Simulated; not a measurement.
**Structure relaxation of FeSnF₆**

These are results of DFT PBEsol, scalar-relativistic, plane waves, PAW, not measurements.

The start is a database structure of FeSnF₆, space group R-3 (No. 148).

Input of the last, converged step (default PAW datasets):

```yaml
crystal:
  lattice:
    - [2.6483435309, 1.5290218505, 4.6714938343]
    - [-2.6483435309, 1.5290218505, 4.6714938343]
    - [0.0, -3.058043701, 4.6714938343]
  atoms:
    - { symbol: Fe, position: [0.5, 0.5, 0.5], spin: 3.8 }
    - { symbol: Sn, position: [0.0, 0.0, 0.0] }
    - { symbol: F, position: [0.3635167062, 0.7494174143, 0.1356115604] }
    - { symbol: F, position: [0.1356115604, 0.3635167062, 0.7494174143] }
    - { symbol: F, position: [0.7494174143, 0.1356115604, 0.3635167062] }
    - { symbol: F, position: [0.6364832938, 0.2505825857, 0.8643884396] }
    - { symbol: F, position: [0.8643884396, 0.6364832938, 0.2505825857] }
    - { symbol: F, position: [0.2505825857, 0.8643884396, 0.6364832938] }
basis:
  ecutwfc: 420
kpoints:
  mp_grid: { grid: [12, 12, 12] }
hamiltonian:
  xc: pbesol
scf:
  occupations: { method: gaussian, width: 0.1 }
output:
  forces: true
  stress: true
  eigenvalues: true
  populations: true
magnetization:
  spin_polarized: true
relax:
  adjacent_minimum: "off"
  f_tol: 0.01
  max_steps: 80
  cell: { stress_tol: 0.05 }
```

Launched as:

```bash
dft run input.yaml --threads 1 --pin off --max-ram 2560MiB --backend cpu --events-out ev --progress --plain --runs-dir out
```

The run took 17 min on 1 thread of Arm Neoverse V1, with other jobs on the host, peak memory 1.9 GiB.

The program printed at the end:

```
SCF converged after 7 iterations
Magnetization: 4.0474 μB (38.0237 up, 33.9763 down)
Absolute magnetization: 4.1174 μB (∫|ρ↑−ρ↓|, with the PAW one-centre terms)
Spin contamination: 0.0612 ħ² per cell (⟨S²⟩ above its minimum at these occupations)
Per-site moments (μB) at R_I (Å): [(3.459983, 0.832492), (-0.008594, 0.830288), (0.042132, 0.830288), (0.042132, 0.830288), (0.042132, 0.830288), (0.042132, 0.830288), (0.042132, 0.830288), (0.042132, 0.830288)]
Free energy (F): -15202.469705 eV
Harris-Foulkes:  -15202.469705 eV  (|F-HF|=0.00e0)
Internal energy: -15202.438445 eV  (E = F + TS)
E sigma→0 (E₀):  -15202.454075 eV
Entropy (-TS):   -0.031259 eV (-3.907 meV/atom)
Fermi energy:    6.004231 eV
--- Per-component energies (eV) ---
  E_band       = -842.022035
  E_kinetic    = 1759.011832
  E_local      = -8443.967891  (includes V_loc(G=0)·N_el)
  E_nonlocal   = 650.147383
  E_hartree    = 3553.275849
  E_xc         = -956.812970
  E_vxc        = -842.686521  (∫ρ·V_xc dr)
  E_paw        = -6578.430599  (= ΣΔE_a)
  E_vpaw       = -1071.091790  (= ΣTr[D̂ρ^β])
  E_aug_tail   = 0.012998  (compensation charges beyond the density's cutoff)
  E_ewald      = -5186.393745
  E_core_change = 0.718697  (= ΣΔE_core)
  E_smearing   = -0.031259  (= −TS)
  E_closure    = 0.000000  (closes the sum)
  Σ components = -15202.469705   (vs F -15202.469705, Δ=0.00e0)
--- Forces (eV/Å), atoms counted from 1 ---
  atom   1  Fe     0.00000000     0.00000000     0.00000000
  atom   2  Sn     0.00000000     0.00000000     0.00000000
  atom   3  F      0.00217721    -0.00329620     0.00482652
  atom   4  F      0.00176599     0.00353362     0.00482652
  atom   5  F     -0.00394319    -0.00023742     0.00482652
  atom   6  F     -0.00217721     0.00329620    -0.00482652
  atom   7  F     -0.00176599    -0.00353362    -0.00482652
  atom   8  F      0.00394319     0.00023742    -0.00482652
  max |Σ_I F_I| component: 1.36e-19 eV/Å
--- Stress (GPa, compression-positive) ---
        0.026530       0.000000       0.000000
        0.000000       0.026530       0.000000
        0.000000       0.000000       0.024435
  P = ⅓ Tr σ = 0.0258 GPa (0.258 kbar)
  k-point 0 ↑: bands = ["-83.9999", "-50.4742", "-50.0404", "-50.0404", "-19.3967", "-19.3967", "-19.3864", "-18.6867", "-18.6584", "-18.6584", "-16.8031", "-16.8031", "-16.7959", "-15.9458", "-15.9458", "-4.7278", "-2.2510", "-2.2510", "-2.0119", "-1.3120", "-1.3120", "-1.0208", "-0.7831", "-0.7831", "0.1017", "0.3394", "0.5153", "0.5153", "0.7082", "0.7432", "0.7432", "0.9764", "0.9764", "2.4588", "2.9323", "2.9323", "4.1211", "4.1211", "5.7072", "11.8408", "11.9431", "12.5822", "12.5822", "14.7695", "15.2133", "16.3605"]
  k-point 1 ↑: bands = ["-83.9999", "-50.4742", "-50.0404", "-50.0404", "-19.3979", "-19.3965", "-19.3752", "-18.6873", "-18.6687", "-18.6591", "-16.8031", "-16.8030", "-16.7958", "-15.9463", "-15.9458", "-4.7048", "-2.2854", "-2.2654", "-2.0489", "-1.2859", "-1.2787", "-0.9980", "-0.7764", "-0.7450", "0.1040", "0.3307", "0.4767", "0.5212", "0.7001", "0.7179", "0.7340", "0.9697", "0.9772", "2.4631", "2.9301", "2.9349", "4.0993", "4.1053", "5.7912", "11.6168", "12.0317", "12.5598", "12.7659", "14.7215", "15.1477", "16.3307"]
  k-point 2 ↑: bands = ["-83.9999", "-50.4742", "-50.0404", "-50.0404", "-19.4015", "-19.3961", "-19.3424", "-18.7101", "-18.6783", "-18.6604", "-16.8030", "-16.8028", "-16.7957", "-15.9478", "-15.9459", "-4.6380", "-2.3839", "-2.3012", "-2.1311", "-1.2237", "-1.1939", "-0.9355", "-0.7482", "-0.6445", "0.1011", "0.2749", "0.3807", "0.5333", "0.6676", "0.6977", "0.7155", "0.9497", "0.9723", "2.4736", "2.9225", "2.9418", "4.0394", "4.0629", "6.0224", "11.2563", "12.1845", "12.5091", "13.0715", "14.6331", "15.0087", "16.0869"]
  k-point 293 ↓: bands = ["-79.7332", "-46.1018", "-45.9655", "-45.9655", "-19.3401", "-19.3401", "-19.0708", "-18.8650", "-18.5760", "-18.5760", "-16.8122", "-16.8122", "-16.8064", "-15.9227", "-15.9227", "-4.1086", "-2.4886", "-2.0935", "-2.0935", "-0.6575", "-0.6575", "-0.3749", "-0.1546", "-0.1546", "-0.1390", "0.2457", "0.2457", "0.3318", "0.5374", "0.7966", "0.7966", "0.9555", "0.9555", "6.0627", "6.0627", "6.3305", "7.1060", "7.3866", "7.3866", "10.1804", "13.1494", "13.1494", "13.2589", "15.3120", "15.8468", "15.8468"]
--- Relaxed structure (3 steps of the walk, 3 accepted, 1 SCFs on fresh bases) ---
  F+E_penalty+E_count = -15202.46970488 eV   max|allowed force component| = 4.827e-3 eV/Å   (the final SCF, on the basis selected at the relaxed cell)
  cell:  # Å, volume = 113.5504 Å³
    - [2.649512, 1.529697, 4.669454]
    - [-2.649512, 1.529697, 4.669454]
    - [0.000000, -3.059393, 4.669454]
  atoms:
    - { symbol: Fe, position: [0.500000, 0.500000, 0.500000] }
    - { symbol: Sn, position: [0.000000, 0.000000, 0.000000] }
    - { symbol: F, position: [0.362858, 0.748614, 0.136588] }
    - { symbol: F, position: [0.136588, 0.362858, 0.748614] }
    - { symbol: F, position: [0.748614, 0.136588, 0.362858] }
    - { symbol: F, position: [0.637142, 0.251386, 0.863412] }
    - { symbol: F, position: [0.863412, 0.637142, 0.251386] }
    - { symbol: F, position: [0.251386, 0.863412, 0.637142] }
--- Löwdin populations: 8 sites ---
  site symbol q [e]    m [muB]
     0     Fe     14.5635     3.7283
     1     Sn     12.0643    -0.0351
     2      F      7.5174     0.0565
     3      F      7.5174     0.0565
     4      F      7.5174     0.0565
     5      F      7.5174     0.0565
     6      F      7.5174     0.0565
     7      F      7.5174     0.0565
  spilling = 0.003722 (of n_electrons = 72.000000)
```

Total energies depend on the potentials used, so only differences within one code and one set of settings carry meaning.

The result has space group R-3 (No. 148). Fe is coordinated by 6 F at 2.02 Å; Sn has 6 F at 2.01 Å; around F lie 1 Sn at 2.01 Å and 1 Fe at 2.02 Å.

Against the elements it lies at -2.25 eV/atom. Formation energies are uncorrected and refer to the elements' standard structures at the same level (F₂ as a molecule).

The k mesh leaves about 4 meV/atom of noise in metals.

Symmetry constrained the relaxation, so the result can be a saddle point.